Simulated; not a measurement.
Runs of the program on MgB2. Symmetry: P6/mmm, No. 191, hexagonal system. Conventional cell: a = 3.085 Å, b = 3.085 Å, c = 3.523 Å, α = 90.00°, β = 90.00°, γ = 120.00°. Mg (site symmetry 6/mmm) is surrounded by 12 B at 2.51 Å. B (site symmetry -6m2) has 3 B at 1.78 Å as nearest neighbours.

| task | level | cutoff (eV) | pressure (GPa) | V0 of scaled cells (Å³/atom) | B0 (GPa) |
| --- | --- | --- | --- | --- | --- |
| equation of state | LDA | - | - | (a) | 164 |
| band structure | r2SCAN | 269 | -2.1 | - | - |
| band structure | LDA | 272 | -7.5 | - | - |
| band structure | PBEsol | 269 | -3.1 | - | - |
| equation of state | r2SCAN | - | - | 9.54 | (b) |

Alike in all rows: potentials or basis all-electron LAPW, scalar-relativistic; no spin polarisation; cell as given; k mesh 10 × 10 × 8; smearing fermi-dirac 0.05 eV; basis error allowed 0.002 eV/atom.

Task: Estimate the missing entries.

Result: (a) 9.21; (b) 157.

Caveats: the cell was scaled at fixed shape and fractional positions, which overstates the stiffness of a crystal with free parameters, most of all of layers and chains (some runs).

Runs at the PBE level aren't shown here.

Time and hardware: 5 timed runs behind this (inputs of 3 atoms) took 9.2 to 52 s of wall time each (median 10 s), on 2 threads of AMD EPYC 7R43 (Zen 3) or Intel Xeon Platinum 8259CL (Skylake/Cascade Lake). The hosts were shared with other jobs. The program was a development build.
